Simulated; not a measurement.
## SnPt: the effect of functional

The system is SnPt.

```
Pt Sn
1.0
     4.18184    0.00000    0.00000
    -2.09092    3.62158    0.00000
     0.00000    0.00000    5.54720
Pt Sn
2 2
Direct
  0.00000 0.00000 0.50000
  0.00000 0.00000 0.00000
  0.66667 0.33333 0.75000
  0.33333 0.66667 0.25000
```

The cell isn't the ideal one: volume scaled by 1.06.

Alike in all runs:

| Property | Result |
| --- | --- |
| Program | unnamed code |
| Task | single point |
| Potentials or basis | all-electron LAPW, scalar-relativistic |
| Cutoff | 251 eV (chosen from the basis error) |
| Basis error allowed | 0.002 eV/atom |
| k mesh | 8 × 8 × 5 |
| Occupations | fermi-dirac, width 0.05 eV |
| Spin | no spin polarisation |

| functional | pressure (GPa) |
| --- | --- |
| LDA | ? |
| PBEsol | -6.3 |
| r2SCAN | -4.6 |

**Question.** What does the run with functional LDA give?

**Answer.** Pressure -9.2 GPa.

Timing: 3 timed runs behind this (inputs of 4 atoms) took 12 to 18 s of wall time each, on 2 threads of Intel Xeon 6975P-C (Granite Rapids). The hosts were shared with other jobs. The program was a development build.
